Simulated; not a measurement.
# Energy ranking of Ti2InC structures

Computed with DFT r2SCAN, scalar-relativistic, plane waves, PAW. All cells share a 500 eV cutoff and Γ-centred k meshes spaced at most 0.3 Å⁻¹ (0.19 for metals, 2π included).

These are static lattice energies at zero pressure. Larger cells and other orderings weren't all tried, so the list isn't exhaustive. The k mesh leaves about 4 meV/atom of noise in metals. No run is spin-polarised.

```json
{"#": "1", "started from": "database cell", "space group": "P6_3/mmc (No. 194)", "atoms": "8", "V (Å³/atom)": "15.0", "ΔE (meV/atom)": "0", "gap on mesh (eV)": "0.00"}
{"#": "2", "started from": "layered alpha-NaFeO2 type", "space group": "R-3m (No. 166)", "atoms": "4", "V (Å³/atom)": "15.0", "ΔE (meV/atom)": "28", "gap on mesh (eV)": "0.00"}
{"#": "3", "started from": "sites of a reported CaCN2 cell, changed", "space group": "R-3m (No. 166)", "atoms": "4", "V (Å³/atom)": "16.2", "ΔE (meV/atom)": "1296", "gap on mesh (eV)": "0.00"}
```

The lowest structure: Space group P6_3/mmc (No. 194), hexagonal, a = 3.132 Å, c = 14.139 Å. Ti is coordinated by 3 C at 2.12 Å; In has 6 Ti at 3.02 Å and 6 In at 3.13 Å; C has 6 Ti at 2.12 Å. Its energy against the elements is -0.79 eV/atom. The zero of energy is the lowest elemental structures computed at the same level; no fitted shifts are applied.

```cif
data_structure
_symmetry_space_group_name_H-M 'P6_3/mmc'
_symmetry_Int_Tables_number 194
_cell_length_a 3.1316
_cell_length_b 3.1316
_cell_length_c 14.1389
_cell_angle_alpha 90.000
_cell_angle_beta 90.000
_cell_angle_gamma 120.000
_cell_volume 120.08
loop_
_atom_site_label
_atom_site_type_symbol
_atom_site_symmetry_multiplicity
_atom_site_Wyckoff_symbol
_atom_site_fract_x
_atom_site_fract_y
_atom_site_fract_z
_atom_site_occupancy
Ti1 Ti 4 f 0.66667 0.33333 0.57851 1
In1 In 2 d 0.66667 0.33333 0.25000 1
C1 C 2 a 0.00000 0.00000 0.50000 1
```

The second: Space group R-3m (No. 166), trigonal, a = 3.132 Å, c = 21.226 Å. Around Ti lie 3 C at 2.12 Å; In has 6 Ti at 3.03 Å and 6 In at 3.13 Å; C has 6 Ti at 2.12 Å.

Cost: 9 of the runs behind this took 5.5 s to 14 min of wall time each (median 77 s), on 1 to 4 threads of Arm Neoverse V1 or Arm Neoverse V2 (where recorded). Launch command of the longest: `dft run input.yaml --threads 1 --pin off --max-ram 2560MiB --backend cpu --events-out ev --progress --plain --runs-dir out`. Some hosts were shared with other jobs. The program was a development build.
